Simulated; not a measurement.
**NbRh: equation of state with LDA**

Crystal: NbRh.

```
Rh Nb
1.0
     2.84200    0.00000    0.00000
     0.00000    2.84200    0.00000
     0.00000    0.00000    3.80900
Rh Nb
1 1
Direct
  0.50000 0.50000 0.50000
  0.00000 0.00000 0.00000
```

| Property | Result |
| --- | --- |
| Program | unnamed code |
| Task | equation of state |
| Functional | LDA |
| Potentials or basis | all-electron LAPW, scalar-relativistic |
| Basis error allowed | 0.001 eV/atom |
| k mesh | 9 × 9 × 7 |
| Occupations | fermi-dirac, width 0.05 eV |
| Spin | no spin polarisation |

```yaml
Equilibrium_volume: 15.01 Å³/atom
Bulk_modulus_at_fixed_shape_and_positions: 258 GPa
Pressure_derivative_of_the_bulk_modulus: 4.4
```

Energy against volume, from the lowest point:
```csv
volume (Å³/atom),energy (meV/atom)
14.460,17.14
14.767,3.03
15.075,0.00
15.383,6.89
15.690,22.66
15.998,46.36
16.306,77.17
```

All runs of the series together: 2.2 min on 1 thread of AMD EPYC 7R43 64-Core Processor (Zen 3), with other jobs on the host.

Caveat: the cell was scaled at fixed shape and fractional positions, which overstates the stiffness of a crystal with free parameters, most of all of layers and chains.
